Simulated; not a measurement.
## How much does the functional matter for the cell of SrAg$_{5}$?

The starting cell, a database entry at a slightly rescaled volume:

```yaml
crystal:
  lattice:
    - [5.71959, 0.00000, 0.00000]
    - [-2.85980, 4.95331, 0.00000]
    - [0.00000, 0.00000, 4.65529]
  atoms:
    - { symbol: Ag, position: [0.33330, 0.66670, 0.00000] }
    - { symbol: Ag, position: [0.66660, 0.33330, 0.00000] }
    - { symbol: Ag, position: [0.50000, 0.00000, 0.50000] }
    - { symbol: Ag, position: [0.50000, 0.50000, 0.50000] }
    - { symbol: Ag, position: [0.00000, 0.50000, 0.50000] }
    - { symbol: Sr, position: [0.00000, 0.00000, 0.00000] }
```

Atoms and cell were relaxed at zero pressure with plane-wave PAW DFT (one set of PAW datasets, made under PBE, for all functionals; 420 eV, r2SCAN 500 eV; 7×7×7 Γ-centred mesh, fermi-dirac occupations of width 0.100 eV; no spin polarisation, no spin-orbit coupling, no dispersion correction), keeping the symmetry (P6/mmm, No. 191).

Four functionals were used, LDA, PBEsol, PBE and r2SCAN. Their relaxed conventional cells, unnamed:

```json
{"run": "A", "a (Å)": "5.756", "c (Å)": "4.667", "volume (Å³/atom)": "22.31"}
{"run": "B", "a (Å)": "5.701", "c (Å)": "4.609", "volume (Å³/atom)": "21.62"}
{"run": "C", "a (Å)": "5.537", "c (Å)": "4.512", "volume (Å³/atom)": "19.97"}
{"run": "D", "a (Å)": "5.622", "c (Å)": "4.569", "volume (Å³/atom)": "20.85"}
```

Which run is LDA's and which PBE's?

C is LDA, which overbinds and gives the smallest cell, and A is PBE, as a rule the largest. Of the two between, D is PBEsol and B is r2SCAN, an order that varies from crystal to crystal. Formation energies in eV an atom: LDA -0.187, PBEsol -0.177, PBE -0.200, r2SCAN -0.179.

Caveats: each relaxation keeps the start's symmetry, so a distorted cell may lie lower; computed cells are at 0 K with fixed nuclei; formation energies are at zero smearing against the elements' usual phases under the same functional, gases as free molecules, uncorrected.

Time and hardware: 5 timed runs behind this (inputs of 6 atoms) needed 75 s to 2.4 min of wall time each (median 80 s), on 2 threads of Arm Neoverse N1. Launch command: `dft run input.yaml --threads 2 --pin off --max-ram 5632MiB --backend cpu --events-out ev --progress --plain --runs-dir out`. The hosts were shared, and the program was a development build.
